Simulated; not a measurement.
Crystal: HfN.

```xyz
2
Lattice="0.0000 2.2560 2.2560 2.2560 0.0000 2.2560 2.2560 2.2560 0.0000" Properties=species:S:1:pos:R:3 pbc="T T T"
Hf    0.0000    0.0000    0.0000
N     2.2560    2.2560    2.2560
```

Base run:

| Item | Value |
| --- | --- |
| Program | unnamed code |
| Functional | r2SCAN |
| Potentials or basis | all-electron LAPW, scalar-relativistic |
| Cutoff | 344 eV (chosen from the basis error) |
| Basis error allowed | 0.001 eV/atom |
| k mesh | 10 × 10 × 10 |
| Occupations | fermi-dirac, width 0.05 eV |
| Spin | no spin polarisation |

Its results: pressure 2.6 GPa.

Question: The run is repeated on the same cell with these changes: functional from r2SCAN to LDA. What comes out?

Answer: Pressure -8.2 GPa.

Of two timed runs behind this, the shorter took 15 s of wall time and the longer 29 s, on one thread of Arm Neoverse N1 or Intel Xeon Platinum 8488C (Sapphire Rapids). Shared hosts; development build.
